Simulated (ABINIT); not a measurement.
# RuN (F-43m) in ABINIT: phonons with PBE

Aim: the phonons of RuN with PBE.

Program: ABINIT 10.8.3 (patched build). These are calculated values, not measurements. Logs are shortened: lines on timing, memory, paths and dates and some standing lists are left out, and cuts for length are marked. The log counts tension as positive stress, the text compression.

### 1 Starting point

Symmetry: F-43m, No. 216, cubic system. The conventional cell has a = 4.564 Å, b = 4.564 Å, c = 4.564 Å, α = 90.00°, β = 90.00°, γ = 90.00°. Around Ru (site symmetry -43m) lie 4 N at 1.98 Å. N (site symmetry -43m) is surrounded by 4 Ru at 1.98 Å.

The cell comes from a database or a generator and needn't be the stable form of this composition.

### 2 Phonons, PBE

Contents of run.abi:

```
# Datasets
ndtset 2

# Pseudopotentials
pp_dirpath "./"
pseudos "Ru.GGA_PBE-JTH.xml, N.GGA_PBE-JTH.xml"

# Structure
acell 3.2274290966 3.2274290966 3.2274290966 Angstrom
rprim
     0.0000000000     0.7071067812     0.7071067812
     0.7071067812     0.0000000000     0.7071067812
     0.7071067812     0.7071067812     0.0000000000
ntypat 2
znucl 44 7
natom 2
typat 1 2
xred
            0.0            0.0            0.0
            1/4            1/4            1/4

# Plane-wave basis
ecut 22.0
pawecutdg 44.0
pawxcdev 0

# k points
ngkpt 8 8 8
nshiftk 4
shiftk
     0.5000000000     0.5000000000     0.5000000000
     0.5000000000     0.0000000000     0.0000000000
     0.0000000000     0.5000000000     0.0000000000
     0.0000000000     0.0000000000     0.5000000000

# Exchange and correlation
ixc 11

# Bands and occupations
nband 19
occopt 7
tsmear 0.00499791

# SCF cycle
nstep 80

# Output
prteig 0
prtebands 0
prtwf 0
prtden 0
prtpot 0

# Dataset 1: ground state
kptopt1 1
tolvrs1 1.0e-11
prtwf1 1
tolwfr1 1.0e-14
nbdbuf1 4
nline1 6

# Dataset 2: response at q = 0 to atomic displacements
rfphon2 1
rfatpol2 1 2
rfdir2 1 1 1
getwfk2 1
kptopt2 2
nqpt2 1
qpt2 0.0 0.0 0.0
tolvrs2 1.0e-9
```

Contents of mrgddb.in:

```
merged_DDB
RuN
2
runo_DS1_DDB
runo_DS2_DDB
```

Contents of anaddb.abi:

```
ddb_filepath "merged_DDB"
output_file "anaddb.abo"
outdata_prefix "ana"
asr 1
chneut 0
dipdip 0
dieflag 0
enunit 0
eivec 1
nph1l 1
qph1l 0.0 0.0 0.0 1.0
```

Potentials or basis: JTH PAW PBE v2.0.

Command:

```console
abinit run.abi > log 2>&1
mrgddb < mrgddb.in > mrgddb.log 2>&1
anaddb anaddb.abi > anaddb.log 2>&1
```

run.abo:

```text
.Version 10.8.3 of ABINIT
 DATASET    1 : space group F-4 3 m (#216); Bravais cF (face-center cubic)
================================================================================
 Values of the parameters that define the memory need for DATASET  1.
     intxc =       0    ionmov =       0      iscf =      17    lmnmax =      18
     lnmax =       6     mgfft =      27  mpssoang =       3    mqgrid =    3001
     natom =       2  nloc_mem =       2    nspden =       1   nspinor =       1
    nsppol =       1      nsym =      24    n1xccc =       1    ntypat =       2
    occopt =       7   xclevel =       2
       mpw =         804          nfft =       19683          nkpt =          60
 PAW method is used; the additional fine FFT grid is defined by:
   mgfftf=        40    nfftf =     64000
================================================================================
================================================================================

 DATASET    2 : space group F-4 3 m (#216); Bravais cF (face-center cubic)
================================================================================
 Values of the parameters that define the memory need for DATASET  2 (RF).
     intxc =       0      iscf =       7    lmnmax =      18     lnmax =       6
     mgfft =      27  mpssoang =       3    mqgrid =    3001     natom =       2
  nloc_mem =       2    nspden =       1   nspinor =       1    nsppol =       1
      nsym =      24    n1xccc =       1    ntypat =       2    occopt =       7
   xclevel =       2
      nfft =       19683          nkpt =        1024
================================================================================
================================================================================

--------------------------------------------------------------------------------
------------- Echo of variables that govern the present computation ------------
--------------------------------------------------------------------------------
 -outvars: echo values of preprocessed input variables --------
            acell      6.0989570834E+00  6.0989570834E+00  6.0989570834E+00 Bohr
              amu      1.01070000E+02  1.40067400E+01
             ecut      2.20000000E+01 Hartree
           getwfk1          0
           getwfk2          1
             iscf1         17
             iscf2          7
              ixc          11
           jdtset        1    2
                       outvar_i_n : Printing only first  50 k-points.
           kptopt1          1
           kptopt2          2
         kptrlatt        8   -8    8     -8    8    8     -8   -8    8
          kptrlen      6.90018226E+01
            natom           2
            nband1         19
            nband2         19
           nbdbuf1          4
           nbdbuf2          2
           ndtset           2
            ngfft          27      27      27
          ngfftdg          40      40      40
             nkpt1         60
             nkpt2       1024
            nline1          6
            nline2          4
             nqpt1          0
             nqpt2          1
            nstep          80
             nsym          24
           ntypat           2
                       prtocc : prtvol=0, do not print more k-points.
                       prtocc : prtvol=0, do not print more k-points.
           occopt           7
        optdriver1          0
        optdriver2          1
        pawecutdg      4.40000000E+01 Hartree
         pawxcdev           0
           prtden           0
        prtebands           0
           prteig           0
            prtwf1          1
            prtwf2          0
           rfphon1          0
           rfphon2          1
            rprim      0.0000000000E+00  7.0710678120E-01  7.0710678120E-01
                       7.0710678120E-01  0.0000000000E+00  7.0710678120E-01
                       7.0710678120E-01  7.0710678120E-01  0.0000000000E+00
           shiftk      5.00000000E-01  5.00000000E-01  5.00000000E-01
          spgroup         216
           tolvrs1     1.00000000E-11
           tolvrs2     1.00000000E-09
           tolwfr1     1.00000000E-14
           tolwfr2     0.00000000E+00
           tsmear      4.99791000E-03 Hartree
            typat      1  2
           useylm           1
                       outvars : Printing only first  50 k-points.
[... 283 lines left out ...]
 Perturbation : displacement of atom   1   along direction   1
 Found     2 symmetries that leave the perturbation invariant.
 symkpt : the number of k-points, thanks to the symmetries,
 is reduced to   544 .

--------------------------------------------------------------------------------

--------------------------------------------------------------------------------

 dfpt_looppert : total number of electrons, from k and k+q
  fully or partially occupied states are    2.100000E+01 and    2.100000E+01.
 Initialisation of the first-order wave-functions :
  ireadwf=   0

--- !BeginCycle
iteration_state: {dtset: 2, }
solver: {iscf: 7, nstep: 80, nline: 4, wfoptalg: 10, }
tolerances: {tolvrs: 1.00E-09, }
...

     iter   2DEtotal(Ha)        deltaE(Ha) residm    vres2
-ETOT  1   967.05600267715      4.139E+03 8.504E+00 4.899E+06
 ETOT  2   43.040917155775     -9.240E+02 2.358E+00 1.970E+05
 ETOT  3   6.0787247461398     -3.696E+01 2.576E-01 5.961E+03
 ETOT  4   5.2528470057354     -8.259E-01 7.093E-03 1.629E+02
 ETOT  5   5.2356940895283     -1.715E-02 4.426E-04 5.441E+00
 ETOT  6   5.2352450143958     -4.491E-04 1.361E-05 4.110E-01
 ETOT  7   5.2352364122657     -8.602E-06 3.580E-07 3.474E-02
 ETOT  8   5.2352367022745      2.900E-07 2.314E-08 7.046E-03
 ETOT  9   5.2352353691972     -1.333E-06 9.062E-10 4.303E-04
 ETOT 10   5.2352353286664     -4.053E-08 3.161E-10 4.345E-05
 ETOT 11   5.2352353219817     -6.685E-09 1.532E-11 3.108E-06
 ETOT 12   5.2352353217361     -2.451E-10 9.657E-13 2.650E-07
 ETOT 13   5.2352353217288     -7.276E-12 1.245E-13 2.272E-08
 ETOT 14   5.2352353217379      8.640E-12 4.685E-15 1.872E-09
 ETOT 15   5.2352353217506      1.273E-11 8.565E-16 1.594E-10

 At SCF step   15       vres2   =  1.59E-10 < tolvrs=  1.00E-09 =>converged.
================================================================================

 ----iterations are completed or convergence reached----

 Mean square residual over all n,k,spin=   36.847E-18; max=  85.650E-17

 2DEtotal=    0.5235235322E+01 Ha. Also 2DEtotal=    0.142458010429E+03 eV
    (2DErelax=    3.1770915133E+03 Ha. 2DEnonrelax=   -3.1718562779E+03 Ha)
    (  non-var. 2DEtotal :    5.2353476816E+00 Ha)

--------------------------------------------------------------------------------
 Perturbation wavevector (in red.coord.)   0.000000  0.000000  0.000000
 Perturbation : displacement of atom   2   along direction   1
 Found     2 symmetries that leave the perturbation invariant.
 symkpt : the number of k-points, thanks to the symmetries,
 is reduced to   544 .

--------------------------------------------------------------------------------

--------------------------------------------------------------------------------

 dfpt_looppert : total number of electrons, from k and k+q
  fully or partially occupied states are    2.100000E+01 and    2.100000E+01.
 Initialisation of the first-order wave-functions :
  ireadwf=   0

--- !BeginCycle
iteration_state: {dtset: 2, }
solver: {iscf: 7, nstep: 80, nline: 4, wfoptalg: 10, }
tolerances: {tolvrs: 1.00E-09, }
...

     iter   2DEtotal(Ha)        deltaE(Ha) residm    vres2
-ETOT  1   114.42665131598     -4.461E+02 1.157E+01 5.346E+05
 ETOT  2   8.6652533081270     -1.058E+02 4.125E-01 2.288E+04
 ETOT  3   4.9061583739894     -3.759E+00 4.364E-02 4.304E+02
 ETOT  4   4.8486578929083     -5.750E-02 3.431E-03 5.290E+00
 ETOT  5   4.8482022000071     -4.557E-04 4.109E-05 3.965E-01
 ETOT  6   4.8481702011112     -3.200E-05 9.744E-07 1.389E-02
 ETOT  7   4.8481698857193     -3.154E-07 2.765E-08 1.181E-03
 ETOT  8   4.8481699169079      3.119E-08 1.028E-09 3.084E-04
 ETOT  9   4.8481698463618     -7.055E-08 2.903E-11 1.094E-05
 ETOT 10   4.8481698457185     -6.432E-10 2.032E-12 1.731E-06
 ETOT 11   4.8481698453929     -3.256E-10 1.321E-13 7.549E-08
 ETOT 12   4.8481698453920     -9.095E-13 8.346E-15 7.008E-09
 ETOT 13   4.8481698454002      8.185E-12 1.095E-15 6.228E-10

 At SCF step   13       vres2   =  6.23E-10 < tolvrs=  1.00E-09 =>converged.
================================================================================

 ----iterations are completed or convergence reached----

 Mean square residual over all n,k,spin=   63.342E-18; max=  10.951E-16

 2DEtotal=    0.4848169845E+01 Ha. Also 2DEtotal=    0.131925422249E+03 eV
    (2DErelax=   -5.5570744960E+02 Ha. 2DEnonrelax=    5.6055561945E+02 Ha)
    (  non-var. 2DEtotal :    4.8484249111E+00 Ha)

================================================================================

 ---- first-order wavefunction calculations are completed ----

 ==> Compute Derivative Database <==

  Dynamical matrix, in cartesian coordinates,
   if specified in the inputs, asr has been imposed
     j1       j2             matrix element
  dir pert dir pert     real part    imaginary part

   1    1   1    1         0.1378267426         0.0000000000
   1    1   1    2        -0.1378267426        -0.0000000000

   2    1   2    1         0.1378267426        -0.0000000000
   2    1   2    2        -0.1378267426         0.0000000000
[... 10 lines left out ...]
   3    2   3    1        -0.1378272822         0.0000000000
   3    2   3    2         0.1378272822        -0.0000000000

  Phonon wavevector (reduced coordinates) :  0.00000  0.00000  0.00000
 Phonon energies in Hartree :
   0.000000E+00  0.000000E+00  0.000000E+00  2.479143E-03  2.479143E-03
   2.479143E-03
 Phonon frequencies in cm-1    :
   0.000000E+00  0.000000E+00  0.000000E+00  5.441090E+02  5.441090E+02
   5.441090E+02

== END DATASET(S) ==============================================================
================================================================================

 -outvars: echo values of variables after computation  --------
            acell      6.0989570834E+00  6.0989570834E+00  6.0989570834E+00 Bohr
           etotal1    -1.0570508276E+02
           etotal2     4.8481698454E+00
            fcart1     9.7557032629E-31  9.7557032629E-31 -2.9267109789E-30
                      -9.7557032629E-31 -9.7557032629E-31  2.9267109789E-30
            fcart2     0.0000000000E+00  0.0000000000E+00  0.0000000000E+00
                       0.0000000000E+00  0.0000000000E+00  0.0000000000E+00
            rprim      0.0000000000E+00  7.0710678120E-01  7.0710678120E-01
                       7.0710678120E-01  0.0000000000E+00  7.0710678120E-01
                       7.0710678120E-01  7.0710678120E-01  0.0000000000E+00
           strten1     1.7357999001E-04  1.7357999001E-04  1.7357999001E-04
                       0.0000000000E+00  0.0000000000E+00  0.0000000000E+00
           strten2     0.0000000000E+00  0.0000000000E+00  0.0000000000E+00
                       0.0000000000E+00  0.0000000000E+00  0.0000000000E+00
           xangst      0.0000000000E+00  0.0000000000E+00  0.0000000000E+00
                       1.1410685000E+00  1.1410685000E+00  1.1410685000E+00
             xred      0.0000000000E+00  0.0000000000E+00  0.0000000000E+00
                       2.5000000000E-01  2.5000000000E-01  2.5000000000E-01
 Calculation completed.
```

It took 11 min on 1 thread of AMD EPYC 7R43 (Zen 3), shared host; peak memory 1.2 GiB.

What came out:

| Item | Value |
| --- | --- |
| Free energy | -2876.3818 eV |
| Highest phonon frequency at Γ, LO-TO splitting left out | 544 cm⁻¹ |

Phonon frequencies in cm⁻¹ (negative: imaginary):
```tsv
q point	frequencies
(0.000, 0.000, 0.000)	0 0 0 544 544 544
```
